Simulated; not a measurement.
A run of the program is set up as follows.

The input input.yaml:

```yaml
crystal:
  lattice:
    - [3.2498074647, 0.0, 0.0]
    - [-1.6249037323, 2.8144158218, 0.0]
    - [0.0, 0.0, 22.1820353282]
  atoms:
    - { symbol: Mo, position: [0.6666666667, 0.3333333333, 0.4502804] }
    - { symbol: Mo, position: [0.3333333333, 0.6666666667, 0.15159088] }
    - { symbol: Se, position: [0.3333333333, 0.6666666667, 0.3745676] }
    - { symbol: Se, position: [0.3333333333, 0.6666666667, 0.52593652] }
    - { symbol: S, position: [0.6666666667, 0.3333333333, 0.22068462] }
    - { symbol: S, position: [0.6666666667, 0.3333333333, 0.08254398] }
hamiltonian:
  xc: pbesol
  pseudopotentials: { kind: paw_fr }
magnetization:
  noncollinear: true
  spin_orbit: true
kpoints:
  mp_grid: { grid: [9, 9, 2] }
  band_path:
    path:
      - [[0.0, 0.0, 0.0], [0.5, 0.0, 0.0], [0.3333333333, 0.3333333333, 0.0], [0.0, 0.0, 0.0], [0.0, 0.0, 0.5], [0.5, 0.0, 0.5], [0.3333333333, 0.3333333333, 0.5], [0.0, 0.0, 0.5]]
      - [[0.5, 0.0, 0.5], [0.5, 0.0, 0.0]]
      - [[0.3333333333, 0.3333333333, 0.0], [0.3333333333, 0.3333333333, 0.5]]
    npoints: 14
scf:
  occupations: { method: fermi_dirac, width: 0.05 }
  n_extra_bands: 15
output:
  forces: true
  stress: true
  eigenvalues: true
  fatbands: false
```

Potentials or basis: built-in PAW.

Command:

```sh
$ dft run input.yaml --threads 2 --pin off --max-ram 5632MiB --backend cpu --events-out ev --progress --plain --runs-dir out
```

Predict the largest force.

0.174 eV/Å.

Predict the band gap on the k mesh.

0.61 eV, direct.

Estimate the band gap along the path.

0.61 eV, direct.

Forces on the atoms (eV/Å):
```
Mo   0.000  0.000 -0.005
Mo   0.000  0.000 -0.003
Se   0.000  0.000  0.115
Se   0.000  0.000 -0.142
S    0.000  0.000 -0.139
S    0.000  0.000  0.174
```

Caveat: the PAW data sets come from PBE, with cores solved anew for the run's functional, which leaves a small shift of forces and pressure. A hybrid or GW would open this gap; PBEsol tends to underestimate it.

Time and hardware: a run of the PBEsol band structure with spin-orbit coupling behind this (6 atoms in its input) needed 9.5 min (wall time) on 2 threads of Arm Neoverse N1, with a peak memory of 2.3 GiB. The host was shared with other jobs. The program was a development build.
